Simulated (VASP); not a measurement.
The system is PdCl2.

```
Pd Cl
1.0
     5.64250    0.00000    0.00000
     0.00000    3.97462    0.00000
    -1.95340    0.00000    6.14747
Pd Cl
2 4
Direct
  0.00000 0.50000 0.00000
  0.00000 0.00000 0.50000
  0.24811 0.25887 0.81244
  0.75189 0.75887 0.68756
  0.75189 0.74113 0.18756
  0.24811 0.24113 0.31244
```

The cell comes from a database or a generator and needn't be the stable form of this composition.

```yaml
Program: VASP 6.6.1
Task: single point
Functional: PBE
Potentials_or_basis: VASP PAW PBE potentials, release 64 (Pd, Cl)
Cutoff: 520 eV
k_mesh: 5 × 7 × 5
Occupations: fermi-dirac, width 0.05 eV
Spin: no spin polarisation
```

On this cell: pressure 1.5 GPa; largest force 0.027 eV/Å; band gap on the k mesh 0.59 eV, indirect (least direct gap 0.95 eV).

The same run follows on a disturbed copy (atoms moved at random, drawn with an rms of 0.05 Å):

```
Pd Cl
1.0
     5.64250    0.00000    0.00000
     0.00000    3.97462    0.00000
    -1.95340    0.00000    6.14747
Pd Cl
2 4
Direct
  0.99313 0.50752 0.99830
  0.00284 0.99409 0.50351
  0.25085 0.26327 0.81580
  0.76144 0.74803 0.69136
  0.74331 0.74828 0.19000
  0.25047 0.24683 0.31173
```

What changes?

The energy moves by +9.6 meV/atom; pressure 1.5 GPa; largest force 1.005 eV/Å; band gap on the k mesh 0.58 eV, indirect (least direct gap 0.93 eV).

Forces on the atoms (eV/Å):
```
Pd   0.498 -0.455  0.745
Pd   0.293  0.272 -0.091
Cl  -0.145 -0.032 -0.061
Cl  -0.525  0.319 -0.567
Cl   0.212 -0.057 -0.105
Cl  -0.333 -0.048  0.079
```

Stress tensor (GPa, compression positive):
```
 0.79 -0.19  0.80
-0.19  1.65 -0.93
 0.80 -0.93  2.10
```

Caveats: an odd mesh through Γ misses points on the zone boundary, where band edges often lie.

Time and hardware: of two timed runs behind this (PBE single point; inputs of 6 atoms), the shorter needed 1.8 min of wall time and the longer 3.4 min, on one MPI rank of AMD EPYC 9R45 (Zen 5). Launch command: `mpirun -np 1 vasp_std > vasp.out`. The hosts were shared with other jobs, which can slow a run.
